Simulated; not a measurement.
**Fe$_{2}$As and its substituted relatives**

Method: DFT PBEsol, scalar-relativistic, plane waves, PAW. (420 eV cutoff, 10×10×6 k-mesh, Gaussian smearing of 0.10 eV, collinear spin)

Reference structure (relaxed):

Space group P4/nmm:1 (No. 129). a = 3.570 Å, b = 3.570 Å, c = 5.765 Å, α = 90.00°, β = 90.00°, γ = 90.00°
```tsv
atom	site	symmetry	x	y	z
Fe	2a	-4m2	0.0000	0.0000	0.0000
Fe	2c	4mm	0.0000	0.5000	0.3230
As	2c	4mm	0.0000	0.5000	0.7314
```

Each substitution replaces an element on all its sites; cell and atoms are then relaxed within the symmetry of the start. The crystals needn't be the stable forms of their compositions. Lengths are those of the primitive cell. Mesh and smearing follow each crystal's size and gap, and collinear spin was kept, from parallel moments, in Fe2As, Fe2Bi.

Energies of formation count from the elements' standard states in the same functional (gases as molecules, bromine and mercury as crystals, carbon as graphite, phosphorus as black phosphorus), at zero temperature and without zero-point motion.

Spin-orbit coupling is left out, which matters for the bands and energies of heavy elements.

```csv
change,formula,V (Å³/atom),a (Å),b (Å),c (Å),gap (eV),space group,ΔH_f (eV/atom),moment (μB/cell)
none,Fe2As,12.25,3.570,3.570,5.765,metal,P4/nmm (129),-0.122,6.30
As→Bi,Fe2Bi,16.56,3.965,3.965,6.321,metal,P4/nmm (129),0.230,9.61
```

Cost: 5 of the runs behind this took 2.4 s to 5.9 min of wall time each (median 6.3 s), on 1 to 4 threads of Arm Neoverse V2 or Intel Xeon 6975P-C (Granite Rapids), where recorded. Launch command of the longest: `dft run input.yaml --threads 1 --pin off --max-ram 2560MiB --backend cpu --events-out ev --progress --plain --runs-dir out`. Some hosts were shared, so the times are rough. The program was a development build.
